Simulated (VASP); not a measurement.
A run of VASP 6.6.1 is set up as follows.

File INCAR:

```
PREC     = Accurate       # precision mode
ENCUT    = 520            # plane-wave cutoff, eV
EDIFF    = 1E-7           # SCF threshold, eV
ISMEAR   = 0              # smearing method
SIGMA    = 0.05           # smearing width, eV
LREAL    = F              # projectors in reciprocal space
LASPH    = T              # aspherical terms in the spheres
NELM     = 80             # most SCF steps
ALGO     = Fast           # electronic algorithm
ISIF     = 2              # what is computed and relaxed
LWAVE    = F              # write WAVECAR
LCHARG   = F              # write CHGCAR
ISPIN    = 2              # spin polarisation
MAGMOM   = 0.5 -0.5 0 0   # initial moments
LORBIT   = 11             # projections on sites
LMAXMIX  = 4              # l up to which the mixer works
LDAU     = T              # DFT+U
LDAUTYPE = 2            
LDAUL    = 2 -1           # shell
LDAUU    = 2 0            # U, eV
LDAUJ    = 0 0          
LDAUPRINT= 1            
GGA      = PS             # functional
```

Contents of KPOINTS:

```
regular mesh
0
Gamma
  9 9 4
```

POSCAR

```
NbN
1.0
    2.9670017000      0.0000000000      0.0000000000
   -1.4835008500      2.5694988500      0.0000000000
    0.0000000000      0.0000000000      5.5380010600
Nb N
2 2
Direct
    0.3333333333      0.6666666667      0.2500000000
    0.6666666667      0.3333333333      0.7500000000
    0.0000000000      0.0000000000      0.0000000000
    0.0000000000      0.0000000000      0.5000000000
```

Potentials or basis: VASP PAW PBE potentials, release 64 (Nb_sv, N).

The run is started by

```console
$ cat potpaw_PBE.64/Nb_sv/POTCAR potpaw_PBE.64/N/POTCAR > POTCAR
$ mpirun -np 1 vasp_std > vasp.out
```

(1) What does it give for the band gap on the k mesh?

(2) What does it give for the net moment?

(3) What does it give for the pressure?

Results:

(1) none (metal or under the smearing width).

(2) 0.00 μB per cell.

(3) 1.1 GPa.

Caveat: the PAW data sets were made with another functional, which shifts forces and pressure a little.

Run time: the PBEsol+U single point behind this (4 atoms in its input) took 5.6 min of wall time on one MPI rank of AMD EPYC 7R13 (Zen 3). The host was shared with other jobs.
